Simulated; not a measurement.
# ZrSi: enthalpy under pressure, worked through

Theory: DFT PBEsol, scalar-relativistic, plane waves, PAW. Run with 420 eV cutoff, 12×12×12 k-mesh, Gaussian smearing of 0.10 eV, no spin polarisation.

The relaxed crystal:

```yaml
crystal:
  lattice:
    - [1.86515, -4.94054, 0.00000]
    - [1.86515, 4.94054, 0.00000]
    - [0.00000, 0.00000, 3.74170]
  atoms:
    - { symbol: Zr, position: [0.35475, 0.64525, 0.75000] }
    - { symbol: Zr, position: [0.64525, 0.35475, 0.25000] }
    - { symbol: Si, position: [0.07858, 0.92142, 0.75000] }
    - { symbol: Si, position: [0.92142, 0.07858, 0.25000] }
```

Cell and atoms were relaxed at each target pressure within the start's symmetry (Cmcm), at zero temperature; other phases can be more stable under pressure. H = E + PV with P the target; E is the free energy at the smearing used, whose derivative the pressure is, per atom and counted from zero pressure. The mesh named is that at zero pressure; some other pressures ran on another.

| P (GPa) | V (Å³/atom) | E − E0 (meV) | H − H0 (meV) |
| --- | --- | --- | --- |
| 0 | 17.240 | 0.0 | 0.0 |
| 3 | 16.915 | 3.0 | 319.7 |
| 8 | 16.436 | 19.2 | 839.9 |
| 15 | 15.864 | 59.9 | 1545.1 |
| 30 | 14.890 | 194.5 | 2982.5 |
| 60 | 13.530 | 567.6 | 5634.6 |

Q: Thermodynamics gives dH/dP = V along a relaxed path. Integrate V over P by the trapezoid rule and compare with the computed enthalpies.

A: With 1 eV/Å³ = 160.22 GPa, each step adds the mean volume times ΔP / 160.22:
| P (GPa) | ∫V dP (meV) | H − H0 (meV) | difference (meV) |
| --- | --- | --- | --- |
| 3 | 319.8 | 319.7 | 0.1 |
| 8 | 840.2 | 839.9 | 0.2 |
| 15 | 1545.8 | 1545.1 | 0.7 |
| 30 | 2985.4 | 2982.5 | 2.9 |
| 60 | 5646.2 | 5634.6 | 11.6 |

V(P) curves upward, so the trapezoid rule runs high; integrating a smooth curve through the same points puts that excess at about 11.8 meV at 60 GPa, against the 11.6 meV found.

Q: At 60 GPa, how much of the enthalpy change is stored energy and how much is the PV term?

A: E rises by 568 meV/atom and PV is 60 × 13.530 / 160.22 = 5067 meV/atom, so PV makes 90 % of ΔH. So between rival structures at high pressure a small difference in volume can outweigh the difference in energy: 1 % of this volume is worth 50.7 meV/atom at this pressure.

Q: What bulk modulus do the lowest pressures give?

A: From the pressures that the runs reached, -3.02 GPa (17.602 Å³) and 3.00 GPa (16.915 Å³), B = −ΔP/Δln V = 6.02 / 0.0398 = 151 GPa, a mean over that range.

Cost: 7 of the runs behind this (inputs of 4 atoms) took 91 s to 2.4 min of wall time each (median 2.1 min), on one thread of Arm Neoverse V1. Among them: PBEsol cell relaxation, 2.4 min. Launch command: `dft run input.yaml --threads 1 --pin off --max-ram 2560MiB --backend cpu --events-out ev --progress --plain --runs-dir out`. The hosts were shared, and the program was a development build.
